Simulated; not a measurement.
# NbCu3Te4: normal modes

The task, for NbCu3Te4: relax the cell and compute the harmonic modes.

Program: an electronic-structure code. Level of theory: DFT PBEsol, scalar-relativistic, plane waves, PAW. These are calculated values, not measurements.

### Step 1. The system as given

The structure is cubic, space group P-43m (No. 215). The conventional cell has a = 5.972 Å, b = 5.972 Å, c = 5.972 Å, α = 90.00°, β = 90.00°, γ = 90.00°. Around Nb (site symmetry -43m) lie 4 Te at 2.65 Å and 6 Cu at 2.99 Å. Around Cu (site symmetry -42m) lie 4 Te at 2.61 Å and 2 Nb at 2.99 Å. Te (site symmetry 3m) has 3 Cu at 2.61 Å and 1 Nb at 2.65 Å as nearest neighbours.

Structure file:

```cif
data_structure
_symmetry_space_group_name_H-M 'P-43m'
_symmetry_Int_Tables_number 215
_cell_length_a 5.9719
_cell_length_b 5.9719
_cell_length_c 5.9719
_cell_angle_alpha 90.000
_cell_angle_beta 90.000
_cell_angle_gamma 90.000
_cell_volume 212.98
loop_
_atom_site_label
_atom_site_type_symbol
_atom_site_symmetry_multiplicity
_atom_site_Wyckoff_symbol
_atom_site_fract_x
_atom_site_fract_y
_atom_site_fract_z
_atom_site_occupancy
Nb1 Nb 1 a 0.00000 0.00000 0.00000 1
Cu1 Cu 3 d 0.00000 0.00000 0.50000 1
Te1 Te 4 e 0.74351 0.74351 0.25649 1
```

The structure comes from the Materials Project (structure only).

### Step 2. A first look at the start

The input, input.yaml:

```yaml
crystal:
  lattice:
    - [5.97188355, 0.0, 0.0]
    - [0.0, 5.97188355, 0.0]
    - [0.0, 0.0, 5.97188355]
  atoms:
    - { symbol: Nb, position: [0.0, 0.0, 0.0] }
    - { symbol: Cu, position: [0.0, 0.0, 0.5] }
    - { symbol: Cu, position: [0.0, 0.5, 0.0] }
    - { symbol: Cu, position: [0.5, 0.0, 0.0] }
    - { symbol: Te, position: [0.74351228, 0.74351228, 0.25648772] }
    - { symbol: Te, position: [0.74351228, 0.25648772, 0.74351228] }
    - { symbol: Te, position: [0.25648772, 0.74351228, 0.74351228] }
    - { symbol: Te, position: [0.25648772, 0.25648772, 0.25648772] }
basis:
  ecutwfc: 420
kpoints:
  mp_grid: { grid: [4, 4, 4] }
hamiltonian:
  xc: pbesol
scf:
  occupations: { method: gaussian, width: 0.1 }
output:
  forces: true
  stress: true
  eigenvalues: true
```

Run with:

```console
> dft run input.yaml --threads 2 --pin off --max-ram 5120MiB --backend cpu --events-out ev --progress --plain --runs-dir out
```

The log of the run, shortened:

```text
[...]
SCF converged after 9 iterations
Free energy (F): -51869.705724 eV
[...]
E sigma→0 (E₀):  -51869.705724 eV
Fermi energy:    9.359302 eV
[...]
--- Forces (eV/Å), atoms counted from 1 ---
  atom   1  Nb    -0.00000000     0.00000000    -0.00000000
  atom   2  Cu     0.00000000    -0.00000000     0.00000000
  atom   3  Cu     0.00000000    -0.00000000     0.00000000
  atom   4  Cu     0.00000000    -0.00000000    -0.00000000
  atom   5  Te     0.06570588     0.06570588    -0.06570588
  atom   6  Te     0.06570588    -0.06570588     0.06570588
  atom   7  Te    -0.06570588     0.06570588     0.06570588
  atom   8  Te    -0.06570588    -0.06570588    -0.06570588
[...]
--- Stress (GPa, compression-positive) ---
       -2.168985      -0.000000       0.000000
        0.000000      -2.168985      -0.000000
       -0.000000      -0.000000      -2.168985
  P = ⅓ Tr σ = -2.1690 GPa (-21.690 kbar)
--- Band table (eV; the first three rows and the last of 10) ---
[...]
```

Run time: 8.5 s. Hardware: 2 threads of Arm Neoverse V2, shared host; peak memory 0.55 GiB.

Read-out: pressure -2.2 GPa, largest force 0.11 eV/Å, gap on this mesh 0.94 eV. The gap decides the next run's mesh: 6×6×6 points and a smearing of 0.02 eV.

### Step 3. Relaxing cell and atoms

Changes to input.yaml since step 2:

```diff
@@ -17,3 +17,3 @@
 kpoints:
-  mp_grid: { grid: [4, 4, 4] }
+  mp_grid: { grid: [6, 6, 6] }
 hamiltonian:
@@ -21,3 +21,3 @@
 scf:
-  occupations: { method: gaussian, width: 0.1 }
+  occupations: { method: gaussian, width: 0.02 }
 output:
@@ -26 +26,10 @@
   eigenvalues: true
+  write_density: true
+  write_potential: true
+  elf: true
+  volumetric_format: npy
+relax:
+  adjacent_minimum: "off"
+  f_tol: 0.005
+  max_steps: 80
+  cell: { stress_tol: 0.05 }
```

Run with:

```console
> dft run input.yaml --threads 2 --pin off --max-ram 5120MiB --backend cpu --events-out ev --progress --plain --runs-dir out
```

The log of the run:

```text
Warning: RAYON_NUM_THREADS=2 ignored (pool sized by the plan → 2); use --threads N
Engine: dft, aarch64-unknown-linux-gnu
Pseudopotentials: kind: paw
Pseudopotential: Nb, paw, valence charge 13, recommended cutoff 420 eV (normal), Nb.paw
Pseudopotential: Cu, paw, valence charge 19, recommended cutoff 420 eV (normal), Cu.paw
Pseudopotential: Te, paw, valence charge 16, recommended cutoff 420 eV (normal), Te.paw
Functional definition: PBEsol
  exchange = pbesol_x
  correlation = pbesol_c
Crystal: 8 atoms, lattice volume = 212.978 Å³
Basis set: ecut = 420 eV, 4139 PW (Γ), exchange–correlation on 80×80×80 points (8 copies of the dense FFT grid, shifted against one another)
Bands: 81, of which v1, the nominal top of the filled ones, is band 67 counted from 1 (66 counted from 0)
Symmetry: 24 space group operations
Space group: P-43m (ITA 215), of the structure as read, at distance tolerance 6.0e-5 Å
k-points: 20 of 216 (time reversal used)
Non-local potential: Nb, projectors of the file, l = 0: 3, l = 1: 2, l = 2: 2, l = 3: 1
Non-local potential: Cu, projectors of the file, l = 0: 3, l = 1: 2, l = 2: 3, l = 3: 1
Non-local potential: Te, projectors of the file, l = 0: 2, l = 1: 2, l = 2: 2, l = 3: 2
PAW form: soft (Blöchl's): semilocal exchange-correlation on the pseudo side does not see the compensation charge
PAW frozen core: Nb, regenerated for the run's functional, and the local potential with it (the file was generated under x = pbe(κ = 0.804, μ = 0.2195149727645171), c = pbe(β = 0.06672455060314922))
PAW frozen core: Cu, regenerated for the run's functional, and the local potential with it (the file was generated under x = pbe(κ = 0.804, μ = 0.2195149727645171), c = pbe(β = 0.06672455060314922))
PAW frozen core: Te, regenerated for the run's functional, and the local potential with it (the file was generated under x = pbe(κ = 0.804, μ = 0.2195149727645171), c = pbe(β = 0.06672455060314922))
PAW one-centre angular grid: Nb, 590 points (default); XC on 64 Gauss nodes
PAW one-centre angular grid: Cu, 590 points (default); XC on 64 Gauss nodes
PAW one-centre angular grid: Te, 590 points (default); XC on 64 Gauss nodes
Initial density: superposition of atomic densities (neutral atoms: chi_scale 0, normalization atom), corrected by the library's trained network
Initial wavefunctions: pseudopotential atomic-orbital guess
Functional: x = pbesol(κ = 0.804, μ = 0.12345679012345678), c = pbesol(β = 0.046)
SCF iter   1: F=—  HF=-51869.724034 eV  |F-HF|=—  |Δ(HF+E_count)|=         —  Δρ=8.25e-3  dr2=8.76e-2  ethr=1.77e-3  ⟨swp⟩=6.2  Hψ=6190  notcnv=0  defer=5
preconditioner: auto → Resta (q_TF=auto, 2.526 Å⁻¹)  ε∞=7.8  [insulator: Δε(μ)=0.953 eV  Ē_g=7.668 eV  σ=0.020 eV  W_gap=1.00  n_scr=56 (ndim 8)  ℏωp=20.0 eV  f_vac=0.126  D(μ)=0.00/eV (n_scr^D=0)  ε∞_Penn≈7.8]
SCF iter   2: F=—  HF=-51869.726503 eV  |F-HF|=—  |Δ(HF+E_count)|=   2.47e-3  Δρ=8.02e-3  dr2=9.54e-2  ethr=6.54e-5  ⟨swp⟩=2.6  Hψ=3344  notcnv=0  defer=179
SCF iter   3: F=—  HF=-51869.707122 eV  |F-HF|=—  |Δ(HF+E_count)|=   1.94e-2  Δρ=2.08e-3  dr2=9.17e-3  ethr=6.54e-5  ⟨swp⟩=2.0  Hψ=2057  notcnv=0  defer=179
SCF iter   4: F=—  HF=-51869.706437 eV  |F-HF|=—  |Δ(HF+E_count)|=   6.84e-4  Δρ=7.46e-4  dr2=1.17e-3  ethr=6.84e-6  ⟨swp⟩=2.0  Hψ=2023  notcnv=0  defer=179
SCF iter   5: F=—  HF=-51869.706498 eV  |F-HF|=—  |Δ(HF+E_count)|=   6.01e-5  Δρ=2.36e-4  dr2=1.47e-4  ethr=8.75e-7  ⟨swp⟩=2.0  Hψ=1982  notcnv=0  defer=179
SCF iter   6: F=—  HF=-51869.706567 eV  |F-HF|=—  |Δ(HF+E_count)|=   6.91e-5  Δρ=1.09e-4  dr2=2.50e-5  ethr=1.10e-7  ⟨swp⟩=2.0  Hψ=2054  notcnv=0  defer=179
SCF iter   7: F=—  HF=-51869.706532 eV  |F-HF|=—  |Δ(HF+E_count)|=   3.49e-5  Δρ=5.55e-5  dr2=5.57e-6  ethr=1.87e-8  ⟨swp⟩=2.0  Hψ=2013  notcnv=0  defer=179
SCF iter   8: F=—  HF=-51869.706532 eV  |F-HF|=—  |Δ(HF+E_count)|=   5.52e-7  Δρ=1.15e-5  dr2=2.61e-7  ethr=4.15e-9  ⟨swp⟩=2.0  Hψ=1981  notcnv=0  defer=179
SCF iter   9: F=-51869.706532 eV  HF=-51869.706532 eV  |F-HF|=4.66e-10  |Δ(HF+E_count)|=   8.64e-9  Δρ=6.20e-6  dr2=6.20e-8  ethr=7.46e-11  ⟨swp⟩=14.6  Hψ=11659  notcnv=0
SCF 1 converged in 9 iterations: F = -51869.706532 eV  dr2 = 6.20e-8
relax step   1: F+E_penalty+E_count = -51869.70653230 eV  Δ(F+E_penalty+E_count) = +0.000e0 eV  max|allowed force component| = 6.575e-2 eV/Å  Δτ_max = 0.0000 Å  P = -2.170 GPa  Ω = 212.978 Å³  (9 SCF iters, dr2 threshold 1.00e-7 eV, accepted)
[... 17 lines left out ...]
relax step   2: F+E_penalty+E_count = -51869.77343939 eV  Δ(F+E_penalty+E_count) = -6.691e-2 eV  max|allowed force component| = 3.284e-3 eV/Å  Δτ_max = 0.0684 Å  P = +0.939 GPa  Ω = 196.165 Å³  energy of the carried Pulay correction = +3.974e-3 eV  (10 SCF iters, dr2 threshold 8.00e-7 eV, accepted)
[... 12 lines left out ...]
relax step   3: F+E_penalty+E_count = -51869.78495078 eV  Δ(F+E_penalty+E_count) = -1.151e-2 eV  max|allowed force component| = 1.779e-2 eV/Å  Δτ_max = 0.0274 Å  P = -0.031 GPa  Ω = 201.540 Å³  energy of the carried Pulay correction = +2.668e-3 eV  (8 SCF iters, dr2 threshold 8.00e-7 eV, accepted)
[... 12 lines left out ...]
relax step   4: F+E_penalty+E_count = -51869.78545124 eV  Δ(F+E_penalty+E_count) = -5.005e-4 eV  max|allowed force component| = 9.774e-3 eV/Å  Δτ_max = 0.0064 Å  P = -0.059 GPa  Ω = 200.913 Å³  energy of the carried Pulay correction = +2.819e-3 eV  (8 SCF iters, dr2 threshold 1.98e-8 eV, accepted)
[... 10 lines left out ...]
relax step   5: F+E_penalty+E_count = -51869.78550450 eV  Δ(F+E_penalty+E_count) = -5.326e-5 eV  max|allowed force component| = 7.239e-5 eV/Å  Δτ_max = 0.0010 Å  P = -0.000 GPa  Ω = 200.867 Å³  energy of the carried Pulay correction = +2.830e-3 eV  (6 SCF iters, dr2 threshold 8.57e-9 eV, accepted)
[... 12 lines left out ...]
relax step   6: F+E_penalty+E_count = -51869.78247810 eV  Δ(F+E_penalty+E_count) = +3.026e-3 eV  max|allowed force component| = 4.090e-5 eV/Å  Δτ_max = 0.0000 Å  P = +0.003 GPa  Ω = 200.867 Å³  stress off target by 3.17e-3 GPa  SCF on the basis re-selected at this cell (its energy is not comparable with the rows above)  (8 SCF iters)
basis re-selected at this cell: Δ(F+E_penalty+E_count) = +3.026e-3 eV, ΔP = +0.004 GPa vs the last step (what re-selecting the basis moved, of the pressure what is left beyond the Pulay correction that the steps carried, after the strain that the cell walked since its last selection, with what the two solves' SCF thresholds leave and, on support functions, any second-order correction that the steps lacked; it is no measure of the basis error at this ecutwfc). This SCF's stress stands 3.17e-3 GPa from its target on what of the cell is left free (relax.cell.stress_tol is 5.00e-2 GPa) and its largest allowed force component is 4.09e-5 eV/Å (relax.f_tol is 5.00e-3 eV/Å): within both
SCF converged after 8 iterations
Free energy (F): -51869.782478 eV
Harris-Foulkes:  -51869.782478 eV  (|F-HF|=0.00e0)
Internal energy: -51869.782478 eV  (E = F + TS)
E sigma→0 (E₀):  -51869.782478 eV
Fermi energy:    10.201915 eV
--- Per-component energies (eV) ---
  E_band       = -2609.240585
  E_kinetic    = 2020.640861
  E_local      = -23955.067715  (includes V_loc(G=0)·N_el)
  E_nonlocal   = 76.697674
  E_hartree    = 11609.967997
  E_xc         = -933.757860
  E_vxc        = -973.769025  (∫ρ·V_xc dr)
  E_paw        = -26246.662274  (= ΣΔE_a)
  E_vpaw       = -2997.678667  (= ΣTr[D̂ρ^β])
  E_aug_tail   = 0.000061  (compensation charges beyond the density's cutoff)
  E_ewald      = -14443.907800
  E_core_change = 2.306576  (= ΣΔE_core)
  E_smearing   = -0.000000  (= −TS)
  E_closure    = -0.000000  (closes the sum)
  Σ components = -51869.782478   (vs F -51869.782478, Δ=0.00e0)
--- Forces (eV/Å), atoms counted from 1 ---
  atom   1  Nb     0.00000000    -0.00000000    -0.00000000
  atom   2  Cu    -0.00000000     0.00000000     0.00000000
  atom   3  Cu    -0.00000000     0.00000000     0.00000000
  atom   4  Cu    -0.00000000     0.00000000     0.00000000
  atom   5  Te     0.00004090     0.00004090    -0.00004090
  atom   6  Te     0.00004090    -0.00004090     0.00004090
  atom   7  Te    -0.00004090     0.00004090     0.00004090
  atom   8  Te    -0.00004090    -0.00004090    -0.00004090
  max |Σ_I F_I| component: 5.90e-17 eV/Å
--- Stress (GPa, compression-positive) ---
        0.003171      -0.000000      -0.000000
       -0.000000       0.003171       0.000000
       -0.000000       0.000000       0.003171
  P = ⅓ Tr σ = 0.0032 GPa (0.032 kbar)
--- Band table (eV; the first three rows and the last of 20) ---
  k-point 0: bands = ["-102.3053", "-102.3053", "-102.3052", "-59.8598", "-59.8598", "-59.8598", "-59.8276", "-59.8276", "-59.8276", "-59.8276", "-59.8276", "-59.8276", "-45.2348", "-26.7336", "-26.7336", "-26.7319", "-26.7319", "-26.7319", "-26.7293", "-26.7293", "-26.7293", "-26.7160", "-26.7160", "-26.7160", "-26.7077", "-26.6989", "-26.6989", "-26.6989", "-26.6986", "-26.6986", "-26.6960", "-26.6960", "-26.6960", "-21.3772", "-21.3772", "-21.3772", "-2.4520", "-1.0251", "-1.0251", "-1.0251", "4.3034", "4.3034", "4.9293", "6.1679", "6.1679", "6.1679", "6.6591", "6.6591", "6.6591", "6.7258", "6.7258", "6.8743", "6.8743", "6.8743", "7.2915", "7.2915", "7.2985", "7.6352", "7.9126", "7.9126", "7.9126", "8.1243", "8.1243", "8.1243", "9.4050", "9.4050", "9.4050", "10.9340", "10.9340", "11.2857", "11.2857", "11.2857", "12.4023", "13.7380", "13.7380", "14.4129", "14.8169", "14.8169", "14.8169", "15.4049", "15.4049"]
[... 3 lines left out ...]
--- Relaxed structure (5 steps of the walk, 5 accepted, 1 SCFs on fresh bases) ---
  F+E_penalty+E_count = -51869.78247810 eV   max|allowed force component| = 4.090e-5 eV/Å   (the final SCF, on the basis selected at the relaxed cell)
  cell:  # Å, volume = 200.8667 Å³
    - [5.856470979041809, -8.987673073807101e-34, -2.495684219601793e-33]
    - [1.128474576789396e-33, 5.856470979041809, 4.092601131822877e-33]
    - [-1.5327192474081753e-33, 4.606182450326139e-33, 5.856470979041809]
  atoms:
    - { symbol: Nb, position: [-1.5885723373236562e-19, -2.0878379290539428e-19, -1.3616334319917005e-19] }
    - { symbol: Cu, position: [-1.5885723373236418e-19, -2.0878379290539404e-19, 0.49999999999999994] }
    - { symbol: Cu, position: [-1.5885723373236432e-19, 0.49999999999999994, -1.3616334319917022e-19] }
    - { symbol: Cu, position: [0.49999999999999994, -2.087837929053942e-19, -1.3616334319916988e-19] }
    - { symbol: Te, position: [0.7390227023125594, 0.7390227023125594, 0.2609772976874406] }
    - { symbol: Te, position: [0.7390227023125594, 0.2609772976874406, 0.7390227023125594] }
    - { symbol: Te, position: [0.2609772976874406, 0.7390227023125594, 0.7390227023125594] }
    - { symbol: Te, position: [0.2609772976874406, 0.2609772976874406, 0.2609772976874406] }
```

Run time: 2.2 min. Hardware: 2 threads of Arm Neoverse V2, shared host; peak memory 0.66 GiB.

Step by step:

```
step  E - E(step 1) (eV/cell)  largest force component (eV/Å)  pressure (GPa)  volume (Å³)
   1                   0.0000                          0.0657           -2.17       212.98
   2                  -0.0669                          0.0033            0.94       196.17
   3                  -0.0784                          0.0178           -0.03       201.54
   4                  -0.0789                          0.0098           -0.06       200.91
   5                  -0.0790                          0.0001            0.00       200.87
   6                  -0.0759                          0.0000            0.00       200.87
```

Step 1 is the start. Step 6 repeats the geometry before it on a plane-wave basis chosen anew for that cell, so its energy need not be comparable with the rows above.

|  | before | after | change |
| --- | --- | --- | --- |
| a (Å) | 5.972 | 5.856 | -1.9 % |
| b (Å) | 5.972 | 5.856 | -1.9 % |
| c (Å) | 5.972 | 5.856 | -1.9 % |
| volume (Å³/atom) | 26.62 | 25.11 | -5.7 % |
| shortest distance (Å) | 2.609 | 2.575 | -1.3 % |
| space group (0.01 Å) | P-43m | P-43m | same |

The run keeps the 24 symmetry operations of the start, so it could not have lowered the symmetry.

Density in a lattice plane of the grid's cell (edges 5.86 and 5.86 Å, at 1.000 of the third edge), which holds Nb and Cu.

Ten even steps from '0' (0.02 e/Å³) to '9' (70.06 e/Å³):
```
000000000002420000000000
000000000000000000000000
000000000000000000000000
000000000000000000000000
000000000000000000000000
000000000000000000000000
000000000000000000000000
000000000000000000000000
420000000000000000000002
951000000000000000000015
420000000000000000000002
000000000000000000000000
000000000000000000000000
000000000000000000000000
000000000000000000000000
000000000000000000000000
000000000000000000000000
000000000000000000000000
000000000002420000000000
000000000015951000000000
```
Columns run along the first of these edges and rows up along the second, over one cell in 24 and 20 even steps from the bottom left corner. Atoms in the plane (fractional): Nb at (1.00, 1.00), Cu at (1.00, 0.50), Cu at (0.50, 1.00).

ELF in the same plane.

Values, 12 rows by 12 columns:
```
0.71 0.70 0.20 0.31 0.20 0.23 0.41 0.23 0.20 0.31 0.20 0.70
0.28 0.20 0.26 0.44 0.33 0.17 0.16 0.17 0.33 0.44 0.26 0.20
0.26 0.31 0.44 0.48 0.39 0.24 0.18 0.24 0.39 0.48 0.44 0.31
0.18 0.20 0.33 0.39 0.31 0.16 0.08 0.16 0.31 0.39 0.33 0.20
0.40 0.23 0.17 0.24 0.16 0.06 0.03 0.06 0.16 0.24 0.17 0.23
0.93 0.41 0.16 0.18 0.08 0.03 0.01 0.03 0.08 0.18 0.16 0.41
0.40 0.23 0.17 0.24 0.16 0.06 0.03 0.06 0.16 0.24 0.17 0.23
0.18 0.20 0.33 0.39 0.31 0.16 0.08 0.16 0.31 0.39 0.33 0.20
0.26 0.31 0.44 0.48 0.39 0.24 0.18 0.24 0.39 0.48 0.44 0.31
0.28 0.20 0.26 0.44 0.33 0.17 0.16 0.17 0.33 0.44 0.26 0.20
0.71 0.70 0.20 0.31 0.20 0.23 0.41 0.23 0.20 0.31 0.20 0.70
0.04 0.71 0.28 0.26 0.18 0.40 0.93 0.40 0.18 0.26 0.28 0.71
```
Columns run along the first of these edges and rows up along the second, over one cell in 12 and 12 even steps from the bottom left corner. Atoms in the plane (fractional): Nb at (1.00, 1.00), Cu at (1.00, 0.50), Cu at (0.50, 1.00).

Both are smooth fields of the valence electrons: close to the nuclei they are not physical.

Outside the cores ELF peaks at 0.75 beside Te, off the lines to its neighbours, 1.3 Å from Te.

(Part 1 of 2 ends here.)
